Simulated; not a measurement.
**Is this Sc2InNi2 structure stable?**

It was relaxed at this level from a Materials Project cell.

All numbers below come from DFT PBE, scalar-relativistic, plane waves, PAW. Settings of the last relaxation (10-atom cell): 420 eV, 6×6×12 k points, Gaussian smearing of 0.10 eV, no spin polarisation.

```yaml
crystal:
  lattice:
    - [7.20644, 0.00000, 0.00000]
    - [0.00000, 7.20644, 0.00000]
    - [0.00000, 0.00000, 3.32411]
  atoms:
    - { symbol: Sc, position: [0.17009, 0.67009, 0.50000] }
    - { symbol: Sc, position: [0.32991, 0.17009, 0.50000] }
    - { symbol: Sc, position: [0.67009, 0.82991, 0.50000] }
    - { symbol: Sc, position: [0.82991, 0.32991, 0.50000] }
    - { symbol: In, position: [0.00000, 0.00000, 0.00000] }
    - { symbol: In, position: [0.50000, 0.50000, 0.00000] }
    - { symbol: Ni, position: [0.37688, 0.87688, 0.00000] }
    - { symbol: Ni, position: [0.12312, 0.37688, 0.00000] }
    - { symbol: Ni, position: [0.87688, 0.62312, 0.00000] }
    - { symbol: Ni, position: [0.62312, 0.12312, 0.00000] }
```

The zero of energy is the elements' standard structures at the same level; no fitted shifts are applied.

Question: These tests were run: energy against the elements; random kick, then relaxation without symmetry; phonons on a 1×1×2 q mesh; elastic tensor. What do they show?

Answer:

```json
{"test": "energy against the elements", "result": "−0.53 eV/atom"}
{"test": "random kick, then relaxation without symmetry", "result": "returns"}
{"test": "phonons on a 1×1×2 q mesh", "result": "no imaginary mode on the mesh"}
{"test": "elastic tensor", "result": "least eigenvalue 45 GPa"}
```

It fails none of these tests. Competing phases weren't compared here.

Trial moments died out on the coarse mesh, so the last step has no spin; another magnetic start might hold. The kick test ran on a coarse mesh. The run for the phonons used a 6×6×12 k mesh and Fermi–Dirac smearing of 0.15 eV. The run for the elastic tensor used a 6×6×12 k mesh and Fermi–Dirac smearing of 0.15 eV.

Wall times, where recorded: PBE single point (10 atoms), 24 s; PBE cell relaxation (10 atoms), 93 s; PBE phonon run, 15 min; PBE elastic-constant run (10 atoms), 23 min. They ran on 4 threads of AMD EPYC 7R43 (Zen 3). Launch command: `dft run input.yaml --threads 4 --pin off --max-ram 8192MiB --backend cpu --events-out ev --progress --plain --runs-dir out`. Each time covers all that its run computed. The hosts were shared with other jobs. The program was a development build.
